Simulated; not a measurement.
Relaxation of TlPb

Method: DFT PBEsol, scalar-relativistic, plane waves, PAW. Run with 420 eV cutoff, 12×12×2 k-mesh, Gaussian smearing of 0.10 eV, no spin polarisation.

What was changed: biaxial strain in the a-b plane, c and atoms relaxed: -3.0 %.

Spin–orbit coupling is left out, which can shift energies with elements as heavy as these.

Input:

```yaml
crystal:
  lattice:
    - [3.3669607326, 0.0, 0.0]
    - [-1.6834803663, 2.915873528, 0.0]
    - [0.0, 0.0, 17.1489859966]
  atoms:
    - { symbol: Tl, position: [0.6666666667, 0.3333333333, 0.8333333333] }
    - { symbol: Tl, position: [0.3333333333, 0.6666666667, 0.1666666667] }
    - { symbol: Tl, position: [0.0, 0.0, 0.5] }
    - { symbol: Pb, position: [0.0, 0.0, 0.0] }
    - { symbol: Pb, position: [0.6666666667, 0.3333333333, 0.3333333333] }
    - { symbol: Pb, position: [0.3333333333, 0.6666666667, 0.6666666667] }
basis:
  ecutwfc: 420
kpoints:
  mp_grid: { grid: [12, 12, 2] }
hamiltonian:
  xc: pbesol
scf:
  occupations: { method: gaussian, width: 0.1 }
output:
  forces: true
  stress: true
  eigenvalues: true
relax:
  adjacent_minimum: "off"
  f_tol: 0.008
  max_steps: 40
  cell: { stress_tol: 0.05, fix: [a, b, gamma] }
```

F is the free energy. Steps run on the plane waves of an earlier cell, but the last one, and at times one on the way, on a freshly chosen basis, so a repeated geometry can differ a little in energy. The held parts of the cell keep their stress, so P needn't end at zero.

Steps:

```
step F − F(1) (eV) largest force component (eV/Å) V (Å³/atom) P (GPa)
   1         0.0000                           0.000       28.060     2.07
   2        -0.0238                           0.000       28.673     1.05
   3        -0.0241                           0.000       28.753     0.93
   4        -0.0249                           0.000       28.753     0.93
```

Relaxed structure:

```
CELL_PARAMETERS angstrom
3.36696 0.00000 0.00000
-1.68348 2.91587 0.00000
0.00000 0.00000 17.57210
ATOMIC_POSITIONS crystal
Tl 0.66667 0.33333 0.83333
Tl 0.33333 0.66667 0.16667
Tl 0.00000 0.00000 0.50000
Pb 0.00000 0.00000 0.00000
Pb 0.66667 0.33333 0.33333
Pb 0.33333 0.66667 0.66667
```

Symmetry: R-3m, No. 166, trigonal system. Conventional cell: a = 3.367 Å, b = 3.367 Å, c = 17.572 Å, α = 90.00°, β = 90.00°, γ = 120.00°. Tl (site symmetry -3m) is surrounded by 6 Tl at 3.37 Å and 6 Pb at 3.52 Å. Around Pb (site symmetry -3m) lie 6 Pb at 3.37 Å and 6 Tl at 3.52 Å.

The run converged. The run took about 30 core-seconds.